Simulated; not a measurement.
CsBr:

```
Cs Br
1.0
     4.32562    0.00000    0.00000
     0.00000    4.32562    0.00000
     0.00000    0.00000    4.32562
Cs Br
1 1
Direct
  0.00000 0.00000 0.00000
  0.50000 0.50000 0.50000
```

The cell comes from a database or a generator and needn't be the stable form of this composition.

Base run:

- Program: an electronic-structure code
- Functional: LDA
- Potentials or basis: all-electron LAPW, scalar-relativistic
- Cutoff: 100 eV (chosen from the basis error)
- Basis error allowed: 0.001 eV/atom
- k mesh: 6 × 6 × 6
- Occupations: gaussian, width 0.1 eV
- Spin: no spin polarisation

Its results: band gap on the k mesh 4.03 eV, indirect (least direct gap 4.04 eV); pressure -2.0 GPa.

Task: The run is repeated on the same cell with these changes: functional from LDA to PBEsol; occupations from gaussian, width 0.1 eV to fermi-dirac, width 0.02 eV. What comes out?

Result: Band gap on the k mesh 4.23 eV, indirect (least direct gap 4.24 eV); pressure -0.8 GPa.

Caveats: spin-orbit coupling is left out, which moves the levels of the heavy elements.

Wall time of the runs with 2 atoms in the input: LDA single point, 3.9 s; PBEsol single point, 5.8 s. They ran on one thread of Intel Xeon at 2.7 GHz. The times give a sense of scale, and aren't a controlled comparison. The hosts were shared, and the program was a development build.
